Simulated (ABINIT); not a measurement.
# TiSi (Amm2) in ABINIT: notebook

Aim: see how the results for TiSi move with the level of theory and the settings. Levels: LDA, PBEsol. Tasks: relaxation of cell and atoms, single point.

Program: ABINIT 10.8.3 (patched build). These are calculated values, not measurements. Logs are shortened: lines on timing, memory, paths and dates and some standing lists are left out, and cuts for length are marked. The log counts tension as positive stress, the text compression.

**1. Starting point**

The structure is orthorhombic, space group Amm2 (No. 38). Conventional cell: a = 3.799 Å, b = 3.613 Å, c = 4.279 Å, α = 90.00°, β = 90.00°, γ = 90.00°. Around Ti (site symmetry mm2) lie 8 Si at 2.62 to 2.90 Å and 4 Ti at 2.80 Å. Around Si (site symmetry mm2) lie 8 Ti at 2.62 to 2.90 Å and 4 Si at 2.80 Å.

The cell comes from a database or a generator and needn't be the stable form of this composition.

**2. Relaxation of cell and atoms, LDA**

File run.abi:

```
pp_dirpath "./"
pseudos "Ti.upf, Si.upf"

acell 7.1789731714 5.2917504359 5.2917504359
rprim
     1.0000000000     0.0000000000     0.0000000000
     0.0000000000     0.6451858533     0.7640256637
     0.0000000000    -0.6451858533     0.7640256637
ntypat 2
znucl 22 14
natom 2
typat 1 2
chkprim 0
chksymtnons 0
tolsym 1.0e-6
xred
            0.0   0.0448360000   0.0448360000
            1/2   0.5566640000   0.5566640000

ecut 1142.878222 eV
ecutsm 0.5

kptopt 1
ngkpt 5 8 8
nshiftk 1
shiftk 0.0 0.0 0.0

ixc 7

nband 12
occopt 3
tsmear 0.05 eV

nstep 80
tolvrs 1.0e-12

iomode 3
prteig 0
prtebands 0
prtwf 0
prtden 0

ionmov 2
optcell 2
ntime 50
tolmxf 2.0e-5
dilatmx 1.08
```

Potentials or basis: PseudoDojo NC SR LDA v0.4.1 standard.

Started as:

```bash
> mpirun --bind-to none -np 4 abinit run.abi > log 2>&1
```

run.abo:

```text
.Version 10.8.3 of ABINIT
 Symmetries : space group Am m 2 (# 38); Bravais oC (1-face-center ortho.)
================================================================================
 Values of the parameters that define the memory need of the present run
     intxc =       0    ionmov =       2      iscf =       7    lmnmax =       6
     lnmax =       6     mgfft =      48  mpssoang =       3    mqgrid =    3001
     natom =       2  nloc_mem =       1    nspden =       1   nspinor =       1
    nsppol =       1      nsym =       4    n1xccc =    2501    ntypat =       2
    occopt =       3   xclevel =       1
       mpw =        3269          nfft =       62208          nkpt =          63
================================================================================
================================================================================

--------------------------------------------------------------------------------
------------- Echo of variables that govern the present computation ------------
--------------------------------------------------------------------------------
 -outvars: echo values of preprocessed input variables --------
            acell      7.1789731714E+00  5.2917504359E+00  5.2917504359E+00 Bohr
              amu      4.78800000E+01  2.80855000E+01
          chkprim           0
      chksymtnons           0
          dilatmx      1.08000000E+00
             ecut      4.20000000E+01 Hartree
           ecutsm      5.00000000E-01 Hartree
           ionmov           2
                       outvar_i_n : Printing only first  50 k-points.
              ixc           7
                       outvar_i_n : Printing only first  50 k-points.
         kptrlatt        5    0    0      0    8    0      0    0    8
          kptrlen      3.58948659E+01
            natom           2
            nband          12
            ngfft          48      36      36
             nkpt          63
            nstep          80
             nsym           4
            ntime          50
           ntypat           2
                       prtocc : prtvol=0, do not print more k-points.
           occopt           3
          optcell           2
           prtden           0
        prtebands           0
           prteig           0
            prtwf           0
            rprim      1.0000000000E+00  0.0000000000E+00  0.0000000000E+00
                       0.0000000000E+00  6.4518585330E-01  7.6402566370E-01
                       0.0000000000E+00 -6.4518585330E-01  7.6402566370E-01
          spgroup          38
           tolmxf      2.00000000E-05
           tolsym      1.00000000E-06
           tolvrs      1.00000000E-12
           tsmear      1.83746611E-03 Hartree
            typat      1  2
                       outvars : Printing only first  50 k-points.
           xangst      0.0000000000E+00  5.5286496621E-18  1.9185154011E-01
                       1.8994744987E+00 -5.5113403308E-17  2.3819441012E+00
            xcart      0.0000000000E+00  1.0447633707E-17  3.6254686763E-01
                       3.5894865857E+00 -1.0414923812E-16  4.5012219985E+00
             xred      0.0000000000E+00  4.4836000000E-02  4.4836000000E-02
                       5.0000000000E-01  5.5666400000E-01  5.5666400000E-01
            znucl       22.00000   14.00000

================================================================================

 chkinp: Checking input parameters for consistency.

================================================================================
== DATASET  1 ==================================================================

--- !DatasetInfo
iteration_state: {dtset: 1, }
dimensions: {natom: 2, nkpt: 63, mband: 12, nsppol: 1, nspinor: 1, nspden: 1, mpw: 3269, }
cutoff_energies: {ecut:  42.0, pawecutdg:  -1.0, }
electrons: {nelect:   1.60000000E+01, charge:   0.00000000E+00, occopt:   3.00000000E+00, tsmear:   1.83746611E-03, }
meta: {optdriver: 0, ionmov: 2, optcell: 2, iscf: 7, paral_kgb: 0, }
...

 Exchange-correlation functional for the present dataset will be:
  LDA: Perdew-Wang 92 LSD fit to Ceperley-Alder data - ixc=7
  J.P.Perdew and Y.Wang, PRB 45, 13244 (1992)

 Real(R)+Recip(G) space primitive vectors, cartesian coordinates (Bohr,Bohr^-1):
 R(1)=  7.1789732  0.0000000  0.0000000  G(1)=  0.1392957  0.0000000  0.0000000
 R(2)=  0.0000000  3.4141625  4.0430331  G(2)=  0.0000000  0.1464488  0.1236695
 R(3)=  0.0000000 -3.4141625  4.0430331  G(3)=  0.0000000 -0.1464488  0.1236695
 Unit cell volume ucvol=  1.9819095E+02 bohr^3
 Angles (23,13,12)=  8.03592231E+01  9.00000000E+01  9.00000000E+01 degrees

 getcut: wavevector=  0.0000  0.0000  0.0000  ngfft=  48  36  36
         ecut(hartree)=     48.989   => boxcut(ratio)=   2.12210

--- Pseudopotential description ------------------------------------------------
- pspini: atom type   1  psp file is ./Ti.upf
  22.00000  12.00000  180309                  znucl, zion, pspdat
12 -1012 2 -1 1568                            pspcod,pspxc,lmax,lloc,mmax
     nproj     2     2     2

- pspini: atom type   2  psp file is ./Si.upf
  14.00000   4.00000  180309                  znucl, zion, pspdat
12 -1012 2 -1 1510                            pspcod,pspxc,lmax,lloc,mmax
     nproj     2     2     2

   3.44218747E+02                                ecore*ucvol(ha*bohr**3)
--------------------------------------------------------------------------------

================================================================================

=== [ionmov= 2] Broyden-Fletcher-Goldfarb-Shanno method (forces)
================================================================================

--- Iteration: ( 1/50) Internal Cycle: (1/1)
--------------------------------------------------------------------------------

---SELF-CONSISTENT-FIELD CONVERGENCE--------------------------------------------

--- !BeginCycle
iteration_state: {dtset: 1, itime: 1, icycle: 1, }
solver: {iscf: 7, nstep: 80, nline: 4, wfoptalg: 0, }
tolerances: {tolvrs: 1.00E-12, }
...
[... 1664 lines left out ...]
  7.07518544274551E+00  0.00000000000000E+00  0.00000000000000E+00
  0.00000000000000E+00  3.39494358125690E+00  3.87505709603725E+00
  0.00000000000000E+00 -3.39494358125689E+00  3.87505709603725E+00
 Unitary Cell Volume (ucvol) [Bohr^3]=  1.86156622266264E+02
 Angles (23,13,12)= [degrees]
  8.24433043564157E+01  9.00000000000000E+01  9.00000000000000E+01
 Lengths [Bohr]
  7.07518544274551E+00  5.15186465442038E+00  5.15186465442038E+00
 Stress tensor in cartesian coordinates (strten) [Ha/bohr^3]
  3.68928613908581E-08  0.00000000000000E+00  0.00000000000000E+00
  0.00000000000000E+00 -3.37872488251345E-08  0.00000000000000E+00
  0.00000000000000E+00  0.00000000000000E+00  1.61113111046829E-08
 Total energy (etotal) [Ha]= -6.36546676524964E+01

 Difference of energy with previous step (new-old):
           Absolute (Ha)=-2.87471E-09
           Relative     =-4.51610E-11

 At Broyd/MD step  17, gradients are converged :
  max grad (force/stress) = 3.6893E-06 < tolmxf= 2.0000E-05 ha/bohr (free atoms)

================================================================================

 ----iterations are completed or convergence reached----

 Mean square residual over all n,k,spin=   30.700E-12; max=  20.822E-09
 reduced coordinates (array xred) for    2 atoms
       0.000000000000      0.050745687101      0.050745687101
       0.500000000000      0.550754312899      0.550754312899
 rms dE/dt=  2.8270E-06; max dE/dt=  3.4514E-06; dE/dt below (all hartree)
    1       0.000000000000     -0.000003473295     -0.000003473295
    2       0.000000000000      0.000003451378      0.000003451378

 cartesian coordinates (angstrom) at end:
    1      0.00000000000000     0.00000000000000     0.20811739034415
    2      1.87201344833679     0.00000000000000     2.25874467110585

 cartesian forces (hartree/bohr) at end:
    1     -0.00000000000000     0.00000000000000     0.00000089349300
    2     -0.00000000000000    -0.00000000000000    -0.00000089349300
 frms,max,avg= 5.1585842E-07 8.9349300E-07   0.000E+00  0.000E+00  2.828E-09 h/b

 cartesian forces (eV/Angstrom) at end:
    1     -0.00000000000000     0.00000000000000     0.00004594525730
    2     -0.00000000000000    -0.00000000000000    -0.00004594525730
 frms,max,avg= 2.6526507E-05 4.5945257E-05   0.000E+00  0.000E+00  1.454E-07 e/A
 length scales=  7.075185442746  5.151864654420  5.151864654420 bohr
              =  3.744026896674  2.726249366926  2.726249366926 angstroms
 Fermi (or HOMO) energy (hartree) =   0.40252   Average Vxc (hartree)=  -0.44647
 Eigenvalues (hartree) for nkpt=  63  k points:
 kpt#   1, nband= 12, wtk=  0.00313, kpt=  0.0000  0.0000  0.0000 (reduced coord)
  -1.65780   -0.80264   -0.78486   -0.78167   -0.04125    0.30584    0.33959    0.35270
   0.46698    0.48884    0.51642    0.60487
      occupation numbers for kpt#   1
   2.00000    2.00000    2.00000    2.00000    2.00000    2.00000    2.00000    2.00000
   0.00000    0.00000    0.00000    0.00000
 prteigrs : prtvol=0 or 1, do not print more k-points.

--- !EnergyTerms
iteration_state     : {dtset: 1, itime: 17, icycle: 1, }
comment             : Components of total free energy in Hartree
kinetic             :  2.53782003000407E+01
hartree             :  1.46877890844062E+01
xc                  : -1.03189681290700E+01
Ewald energy        : -4.59090220796534E+01
psp_core            :  1.84908139422072E+00
local_psp           : -5.02368338972781E+01
non_local_psp       :  8.95499544750831E-01
internal            : -6.36542537825830E+01
'-kT*entropy'       : -4.13869913330331E-04
total_energy        : -6.36546676524964E+01
total_energy_eV     : -1.73213174785163E+03
band_energy         : -6.07603701967165E+00
...

 rms coord change=  4.8252E-03   atom, delta coord (reduced):
     1        0.000000000000      0.005909687101      0.005909687101
     2        0.000000000000     -0.005909687101     -0.005909687101

 Cartesian components of stress tensor (hartree/bohr^3)
  sigma(1 1)=  3.68928614E-08  sigma(3 2)=  0.00000000E+00
  sigma(2 2)= -3.37872488E-08  sigma(3 1)=  0.00000000E+00
  sigma(3 3)=  1.61113111E-08  sigma(2 1)=  0.00000000E+00

-Cartesian components of stress tensor (GPa)         [Pressure= -1.8846E-04 GPa]
- sigma(1 1)=  1.08542546E-03  sigma(3 2)=  0.00000000E+00
- sigma(2 2)= -9.94055180E-04  sigma(3 1)=  0.00000000E+00
- sigma(3 3)=  4.74011138E-04  sigma(2 1)=  0.00000000E+00

== END DATASET(S) ==============================================================
================================================================================

 -outvars: echo values of variables after computation  --------
            acell      7.0751854427E+00  5.1518646544E+00  5.1518646544E+00 Bohr
           etotal     -6.3654667652E+01
            fcart     -0.0000000000E+00  3.7766189599E-23  8.9349299871E-07
                      -0.0000000000E+00 -3.7766189599E-23 -8.9349299871E-07
            rprim      1.0000000000E+00  0.0000000000E+00  0.0000000000E+00
                       0.0000000000E+00  6.5897375203E-01  7.5216593524E-01
                       0.0000000000E+00 -6.5897375203E-01  7.5216593524E-01
           strten      3.6892861391E-08 -3.3787248825E-08  1.6111311105E-08
                       0.0000000000E+00  0.0000000000E+00  0.0000000000E+00
           xangst      0.0000000000E+00  1.6936186326E-17  2.0811739034E-01
                       1.8720134483E+00  2.5997448568E-16  2.2587446711E+00
             xred      0.0000000000E+00  5.0745687101E-02  5.0745687101E-02
                       5.0000000000E-01  5.5075431290E-01  5.5075431290E-01
 Calculation completed.
```

It took 7 min on 4 MPI ranks of Intel Xeon Platinum 8259CL at 2.50GHz (Skylake/Cascade Lake), shared host; peak memory 0.32 GiB.

What came out:

* Free energy: -1732.1317 eV
* Relaxed volume: 13.79 Å³/atom
* Relaxed cell: a = 3.744 Å, b = 2.726 Å, c = 2.726 Å, α = 82.44°, β = 90.00°, γ = 90.00°
* Space group after relaxing (to 0.05 Å): Cmmm (No. 65)
* Energy gained by relaxing: 26.4 meV/atom
* Ionic steps: 17
* Pressure after relaxing: 0.0 GPa
* Band gap on the k mesh: none (metal or under the smearing width)

The path:
```tsv
step	energy change (eV)	largest force (eV/Å)	pressure (GPa)	volume (Å³)
1	0.0000	0.0320	-7.98	29.37
2	-0.0294	0.0405	-4.89	28.66
3	-0.0472	0.0542	0.64	27.56
4	-0.0484	0.0533	0.35	27.60
5	-0.0517	0.0486	-0.12	27.62
6	-0.0519	0.0468	-0.03	27.59
7	-0.0519	0.0444	0.02	27.58
8	-0.0521	0.0369	0.10	27.56
9	-0.0523	0.0229	0.15	27.54
10	-0.0526	0.0070	0.13	27.55
11	-0.0527	0.0005	0.05	27.57
12	-0.0527	0.0001	0.00	27.59
13	-0.0527	0.0006	-0.01	27.59
14	-0.0527	0.0013	-0.01	27.59
15	-0.0527	0.0011	-0.01	27.59
16	-0.0527	0.0004	0.00	27.59
17	-0.0527	0.0000	0.00	27.59
```

Final structure:
```
Ti Si
1.0
     3.74403    0.00000    0.00000
     0.00000    1.79653    2.05059
     0.00000   -1.79653    2.05059
Ti Si
1 1
Direct
  0.00000 0.05075 0.05075
  0.50000 0.55075 0.55075
```

**3. Single point, LDA (cell relaxed)**

File run.abi:

```
pp_dirpath "./"
pseudos "Ti.upf, Si.upf"

acell 3*1.0
rprim
     7.0751854442     0.0000000000     0.0000000000
     0.0000000000     3.3949435898     3.8750571033
     0.0000000000    -3.3949435898     3.8750571033
ntypat 2
znucl 22 14
natom 2
typat 1 2
xred
     0.0000000000     0.0507456900     0.0507456900
     0.5000000000     0.5507543100     0.5507543100
chkprim 0
chksymtnons 0
tolsym 1.0e-6

ecut 42.0

kptopt 1
ngkpt 5 8 8
nshiftk 1
shiftk 0.0 0.0 0.0

ixc 7

nband 12
occopt 3
tsmear 0.05 eV

nstep 100
tolvrs 1.0e-10

iomode 3
prtwf 0
prtden 0
prteig 0
prtebands 0
```

Potentials or basis: PseudoDojo NC SR LDA v0.4.1 standard.

Started as:

```bash
> mpirun --bind-to none -np 4 abinit run.abi > log 2>&1
```

Run time: 20 s. Hardware: 4 MPI ranks of Intel Xeon Platinum 8259CL at 2.50GHz (Skylake/Cascade Lake), shared host; peak memory 0.28 GiB.

Results (log left out):

| Item | Value |
| --- | --- |
| Free energy | -1732.1318 eV |
| Pressure | 0.0 GPa |
| Band gap on the k mesh | none (metal or under the smearing width) |
| Valence electrons inside the program's atomic spheres | Ti 9.66; Si 1.79 |

Levels at points of the mesh, in eV from the Fermi level:
| k point | band 4 | band 5 | band 6 | band 7 | band 8 | band 9 | band 10 | band 11 | band 12 |
| --- | --- | --- | --- | --- | --- | --- | --- | --- | --- |
| (0.00, 0.00, 0.00) | -32.22 | -12.08 | -2.63 | -1.71 | -1.36 | 1.75 | 2.35 | 3.10 | 5.51 |
| (0.00, 0.50, 0.00) | -32.21 | -7.73 | -6.61 | -3.11 | -0.92 | 1.58 | 2.45 | 4.53 | 4.90 |
| (0.00, 0.50, 0.50) | -32.62 | -5.94 | -3.75 | -1.72 | -1.41 | -1.05 | -0.50 | 3.00 | 3.31 |

**4. Relaxation of cell and atoms, PBEsol**

File run.abi:

```
# Pseudopotentials
pp_dirpath "./"
pseudos "Ti.upf, Si.upf"

# Structure
acell 3*1.0
rprim
     7.1789731714     0.0000000000     0.0000000000
     0.0000000000     3.4141625202     4.0430331388
     0.0000000000    -3.4141625202     4.0430331388
ntypat 2
znucl 22 14
natom 2
typat 1 2
chkprim 0
chksymtnons 0
tolsym 1.0e-6
xred
            0.0   0.0448360000   0.0448360000
            1/2   0.5566640000   0.5566640000

# Plane-wave basis
ecut 42.0
ecutsm 0.5

# k points
kptopt 1
ngkpt 5 8 8
nshiftk 1
shiftk 0.0 0.0 0.0

# Exchange and correlation
ixc -116133

# Bands and occupations
nband 12
occopt 3
tsmear 0.00183747

# SCF cycle
nstep 80
tolvrs 1.0e-12

# Output
iomode 3
prteig 0
prtebands 0
prtwf 0
prtden 0

# Relaxation
ionmov 2
optcell 2
ntime 50
tolmxf 2.0e-5
dilatmx 1.08
```

Potentials or basis: PseudoDojo NC SR PBEsol v0.4 stringent.

Started as:

```bash
> abinit run.abi > log 2>&1
```

Run time: 16 min. Hardware: 1 thread of Arm Neoverse V2, shared host; peak memory 0.11 GiB.

The run converged. Its results:

| Item | Value |
| --- | --- |
| Free energy | -1730.0471 eV |
| Relaxed volume | 14.17 Å³/atom |
| Relaxed cell | a = 3.772 Å, b = 2.753 Å, c = 2.753 Å, α = 82.43°, β = 90.00°, γ = 90.00° |
| Space group after relaxing (to 0.05 Å) | Cmmm (No. 65) |
| Energy gained by relaxing | 10.7 meV/atom |
| Ionic steps | 16 |
| Pressure after relaxing | 0.0 GPa |
| Band gap on the k mesh | none (metal or under the smearing width) |

The path:
| step | energy change (eV) | largest force (eV/Å) | pressure (GPa) | volume (Å³) |
| --- | --- | --- | --- | --- |
| 1 | 0.0000 | 0.0412 | -4.34 | 29.37 |
| 2 | -0.0095 | 0.0460 | -2.62 | 28.98 |
| 3 | -0.0169 | 0.0541 | 0.57 | 28.31 |
| 4 | -0.0178 | 0.0538 | 0.57 | 28.30 |
| 5 | -0.0205 | 0.0480 | 0.08 | 28.33 |
| 6 | -0.0206 | 0.0461 | 0.00 | 28.34 |
| 7 | -0.0207 | 0.0407 | -0.10 | 28.35 |
| 8 | -0.0209 | 0.0302 | -0.19 | 28.37 |
| 9 | -0.0211 | 0.0153 | -0.19 | 28.37 |
| 10 | -0.0213 | 0.0057 | -0.10 | 28.36 |
| 11 | -0.0213 | 0.0037 | -0.02 | 28.35 |
| 12 | -0.0213 | 0.0038 | 0.02 | 28.34 |
| 13 | -0.0214 | 0.0034 | 0.04 | 28.34 |
| 14 | -0.0214 | 0.0019 | 0.04 | 28.34 |
| 15 | -0.0214 | 0.0004 | 0.01 | 28.34 |
| 16 | -0.0214 | 0.0000 | 0.00 | 28.34 |

Final structure:
```cif
data_structure
_symmetry_space_group_name_H-M 'P 1'
_symmetry_Int_Tables_number 1
_cell_length_a 3.7718
_cell_length_b 2.7531
_cell_length_c 2.7531
_cell_angle_alpha 82.428
_cell_angle_beta 90.000
_cell_angle_gamma 90.000
_cell_volume 28.34
loop_
_atom_site_label
_atom_site_type_symbol
_atom_site_fract_x
_atom_site_fract_y
_atom_site_fract_z
_atom_site_occupancy
Ti1 Ti 0.00000 0.05075 0.05075 1
Si1 Si 0.50000 0.55075 0.55075 1
```

**5. Single point, PBEsol (cell relaxed)**

File run.abi:

```
# Pseudopotentials
pp_dirpath "./"
pseudos "Ti.upf, Si.upf"

# Structure
acell 3*1.0
rprim
     7.1276444115     0.0000000000     0.0000000000
     0.0000000000     3.4279174965     3.9137390601
     0.0000000000    -3.4279174965     3.9137390601
ntypat 2
znucl 22 14
natom 2
typat 1 2
xcart
     0.0000000000     0.0000000000     0.3972236935
     3.5638222058     0.0000000000     4.3110043957
chkprim 0
chksymtnons 0
tolsym 1.0e-6

# Plane-wave basis
ecut 42.0

# k points
kptopt 1
ngkpt 5 8 8
nshiftk 1
shiftk 0.0 0.0 0.0

# Exchange and correlation
ixc -116133

# Bands and occupations
nband 12
occopt 3
tsmear 0.00183747

# SCF cycle
nstep 100
tolvrs 1.0e-10

# Output
iomode 3
prtwf 0
prtden 0
prteig 0
prtebands 0
```

Started as:

```bash
> abinit run.abi > log 2>&1
```

Wall time 47 s (1 thread of Arm Neoverse V2, shared host); peak memory 0.09 GiB.

The run converged. Its results:

```yaml
Free_energy: -1730.0472 eV
Pressure: 0.0 GPa
Band_gap_on_the_k_mesh: none (metal or under the smearing width)
Valence_electrons_inside_the_program's_atomic_spheres: Ti 9.61; Si 1.76
```

Levels at points of the mesh, in eV from the Fermi level:
| k point | band 4 | band 5 | band 6 | band 7 | band 8 | band 9 | band 10 | band 11 | band 12 |
| --- | --- | --- | --- | --- | --- | --- | --- | --- | --- |
| (0.00, 0.00, 0.00) | -32.43 | -11.96 | -2.56 | -1.73 | -1.28 | 1.74 | 2.33 | 3.06 | 5.37 |
| (0.00, 0.50, 0.00) | -32.42 | -7.72 | -6.54 | -3.01 | -0.87 | 1.58 | 2.42 | 4.42 | 4.78 |
| (0.00, 0.50, 0.50) | -32.81 | -5.87 | -3.75 | -1.74 | -1.37 | -0.97 | -0.44 | 2.92 | 3.49 |

**6. The runs side by side**

| task | level | potentials or basis | cell | cell freedom (optcell) | optimiser (ionmov) | cutoff smearing ecutsm (Ha) | force stop (Ha/bohr) | gap on the mesh (eV) | pressure (GPa) | relaxed volume (Å³/atom) |
| --- | --- | --- | --- | --- | --- | --- | --- | --- | --- | --- |
| relaxation of cell and atoms | LDA | PseudoDojo NC SR LDA v0.4.1 standard | relaxed | 2 | 2 | 0.5 | 2e-05 | none | 0.0 | 13.79 |
| single point | LDA | PseudoDojo NC SR LDA v0.4.1 standard | cell relaxed | - | - | - | - | none | 0.0 | - |
| relaxation of cell and atoms | PBEsol | PseudoDojo NC SR PBEsol v0.4 stringent | relaxed | 2 | 2 | 0.5 | 2e-05 | none | 0.0 | 14.17 |
| single point | PBEsol | PseudoDojo NC SR PBEsol v0.4 stringent | cell relaxed | - | - | - | - | none | 0.0 | - |

Alike in all rows: no spin polarisation; k mesh 5 × 8 × 8; cutoff (eV) 1143; smearing fermi-dirac 0.05 eV.

Total energies depend on the potentials used, so only differences within one code and one set of settings carry meaning.
